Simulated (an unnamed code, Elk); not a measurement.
**Density of states of TiRu**

```
Ti Ru
1.0
     3.06700    0.00000    0.00000
     0.00000    3.06700    0.00000
     0.00000    0.00000    3.06700
Ti Ru
1 1
Cartesian
  1.5335 1.5335 1.5335
  0.0000 0.0000 0.0000
```

The cell is COD entry 1527977, as deposited and not checked against the literature; nothing was relaxed.

Computed with DFT, PBE, all-electron APW+lo, Dirac cores, scalar-relativistic bands in Elk 11.2.3 with local patches.

The runs use a Γ-centred 11×11×11 k mesh, Fermi–Dirac smearing of 0.0816 eV, R·Kmax = 8 on the mean sphere radius, lmax = 10, no spin polarisation; the unnamed code's LAPW agrees with Elk's plain run of this crystal in finding no gap (where the two part, Elk's levels and gaps are left out).

States per eV and cell, averaged over 0.6 eV, from -5.5 to 3.5 eV, with energies (bin centres) from the Fermi level; empty bins are left out. The partial columns, the largest 4 alone, are parts inside the muffin-tin spheres by angular momentum, or the part between the spheres (interstitial), summed over atoms of an element.

```json
{"E (eV)": "-5.3", "total": "0.36", "Ru d": "0.04", "Ti d": "0.01", "interstitial": "0.19", "Ru p": "0.01"}
{"E (eV)": "-4.8", "total": "1.61", "Ru d": "0.55", "Ti d": "0.15", "interstitial": "0.63", "Ru p": "0.02"}
{"E (eV)": "-4.2", "total": "2.90", "Ru d": "1.30", "Ti d": "0.32", "interstitial": "0.96", "Ru p": "0.04"}
{"E (eV)": "-3.6", "total": "2.63", "Ru d": "1.33", "Ti d": "0.32", "interstitial": "0.77", "Ru p": "0.05"}
{"E (eV)": "-3.0", "total": "3.26", "Ru d": "1.87", "Ti d": "0.49", "interstitial": "0.76", "Ru p": "0.04"}
{"E (eV)": "-2.4", "total": "2.76", "Ru d": "1.61", "Ti d": "0.43", "interstitial": "0.58", "Ru p": "0.05"}
{"E (eV)": "-1.9", "total": "3.23", "Ru d": "1.86", "Ti d": "0.48", "interstitial": "0.68", "Ru p": "0.08"}
{"E (eV)": "-1.3", "total": "2.34", "Ru d": "1.10", "Ti d": "0.42", "interstitial": "0.58", "Ru p": "0.12"}
{"E (eV)": "-0.7", "total": "0.93", "Ru d": "0.31", "Ti d": "0.19", "interstitial": "0.29", "Ru p": "0.07"}
{"E (eV)": "-0.1", "total": "0.52", "Ru d": "0.13", "Ti d": "0.17", "interstitial": "0.16", "Ru p": "0.03"}
{"E (eV)": "0.5", "total": "1.17", "Ru d": "0.37", "Ti d": "0.55", "interstitial": "0.20", "Ru p": "0.02"}
{"E (eV)": "1.0", "total": "4.49", "Ru d": "1.43", "Ti d": "2.28", "interstitial": "0.60", "Ru p": "0.09"}
{"E (eV)": "1.6", "total": "3.98", "Ru d": "1.06", "Ti d": "2.25", "interstitial": "0.51", "Ru p": "0.07"}
{"E (eV)": "2.2", "total": "2.30", "Ru d": "0.52", "Ti d": "1.41", "interstitial": "0.27", "Ru p": "0.03"}
{"E (eV)": "2.8", "total": "2.90", "Ru d": "0.46", "Ti d": "2.16", "interstitial": "0.22", "Ru p": "0.02"}
{"E (eV)": "3.3", "total": "1.21", "Ru d": "0.28", "Ti d": "0.79", "interstitial": "0.10", "Ru p": "0.02"}
```

Question: Which of the resolved shells contributes most within 0.3 eV of the Fermi level?

Answer: Ti d, with 39 % of all states there; Ru d follows with 23 %.

Question: Where is the centre of the filled Ru d states between -15 eV and the top of the filled states?

Answer: -2.75 eV from the Fermi level.

Wall-clock times with 2 atoms in the input: unnamed code, 43 s on one thread of Arm Neoverse V1. The unnamed code was a development build.
